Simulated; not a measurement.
A plane-wave DFT run (scalar-relativistic PAW potentials unless the input names others): input and command.

```yaml
crystal:
  lattice:
    - [1.7148289692, -4.9563008407, 0.0]
    - [1.7148289692, 4.9563008407, 0.0]
    - [0.0, 0.0, 4.4456267455]
  atoms:
    - { symbol: Ge, position: [0.1363752451, 0.8636247549, 0.9999982892] }
    - { symbol: Ge, position: [0.6363752451, 0.3636247549, 0.5000017108] }
    - { symbol: Ge, position: [0.8636247549, 0.1363752451, 1.7108e-06] }
    - { symbol: Ge, position: [0.3636247549, 0.6363752451, 0.4999982892] }
basis:
  ecutwfc: 420
kpoints:
  mp_grid: { grid: [12, 12, 10] }
hamiltonian:
  xc: pbesol
  hubbard: { sites: [{ species: Ge, l: f, u_eff: 4.0 }] }
scf:
  occupations: { method: gaussian, width: 0.1 }
  max_iter: 80
output:
  forces: true
  eigenvalues: true
  stress: true
```

```bash
dft run input.yaml --threads 1 --pin off --max-ram 2560MiB --backend cpu --events-out ev --progress --plain --runs-dir out
```

**Question.** What will the program do with this input?

**Answer.** The program refuses it, because of a U on a shell that isn't there (hamiltonian.hubbard: not typed → {"sites": [{"species": "Ge", "l": "f", "u_eff": 4.0}]}). Without that key it is accepted.

Abridged log:
```
Error: inconsistent input (hamiltonian.hubbard.sites[].l, hamiltonian.hubbard.sites[].shell): the file of Ge doesn't list 4f, and it can't be added: PBE doesn't bind the shell 4f of the free atom, whose level lies at +1.07 eV. Type an atom or ion with it (hamiltonian.pseudopotentials.projection_atoms), take another file or name another shell
```